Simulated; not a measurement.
AlPO4 — quadrupolar parameters

The cell is a computed structure from the Materials Project (it need not be an observed phase), atoms as given.

```yaml
crystal:
  lattice:
    - [4.94224, 0.00000, 0.00000]
    - [-2.47112, 4.28010, 0.00000]
    - [0.00000, 0.00000, 10.95551]
  atoms:
    - { symbol: Al, position: [0.46561, 0.00000, 0.33333] }
    - { symbol: Al, position: [0.00000, 0.46561, 0.66667] }
    - { symbol: Al, position: [0.53439, 0.53439, 0.00000] }
    - { symbol: P, position: [0.46571, 0.00000, 0.83333] }
    - { symbol: P, position: [0.00000, 0.46571, 0.16667] }
    - { symbol: P, position: [0.53429, 0.53429, 0.50000] }
    - { symbol: O, position: [0.25905, 0.41505, 0.11682] }
    - { symbol: O, position: [0.58495, 0.84399, 0.45015] }
    - { symbol: O, position: [0.15601, 0.74095, 0.78349] }
    - { symbol: O, position: [0.84399, 0.58495, 0.54985] }
    - { symbol: O, position: [0.74095, 0.15601, 0.21651] }
    - { symbol: O, position: [0.41505, 0.25905, 0.88318] }
    - { symbol: O, position: [0.41632, 0.29365, 0.39730] }
    - { symbol: O, position: [0.70635, 0.12267, 0.73063] }
    - { symbol: O, position: [0.87733, 0.58368, 0.06396] }
    - { symbol: O, position: [0.12267, 0.70635, 0.26937] }
    - { symbol: O, position: [0.58368, 0.87733, 0.93604] }
    - { symbol: O, position: [0.29365, 0.41632, 0.60271] }
```

Atoms are numbered from 1 in the order listed; like atoms form one site, named after its first atom.

Level of theory: DFT, r2SCAN, plane waves and PAW, scalar-relativistic, 500 eV cutoff, Γ-centred 5×5×2 k-points, Fermi–Dirac smearing 0.02 eV.

C_Q = eQV_zz/h, which is 24.18 MHz for Q = 1 b and V_zz = 10²¹ V/m²; η = (V_xx − V_yy)/V_zz. Directions are in the Cartesian axes of the cell vectors above, for the atom listed; none is given where the gradient is under 0.02 or η is above 0.95.

**Question.** Which values are expected at the nuclei?

**Answer.** 

```tsv
site	first atom	first shell	V_zz (10²¹ V/m²)	η	direction of V_zz (x, y, z)
Al	1	4 O at 1.73–1.74 Å	1.08	0.38	1.00 0.00 0.00
P	4	4 O at 1.52–1.53 Å	0.55	0.85	1.00 0.00 0.00
O7	7	1 P at 1.52 Å, 1 Al at 1.74 Å, angle 142°	10.29	0.12	0.88 -0.05 -0.47
O13	13	1 P at 1.53 Å, 1 Al at 1.73 Å, angle 142°	10.36	0.17	-0.13 0.71 0.69
```

At O7 and O13 V_zz points along the shorter of its two bonds, to P (within 9°) in each case.

With these PAW files V_zz is typically within 2 to 3 % of all-electron values, but misses above 10 % occur on Al.

Time and hardware: a run of the calculation behind this (18 atoms in its input) needed 46 s on one thread of Arm Neoverse V2. The command was `dft run input.yaml --threads 1 --pin off --max-ram 2560MiB --backend cpu --events-out ev --progress --plain --runs-dir out`. The host was shared with other jobs. The program was a development build.
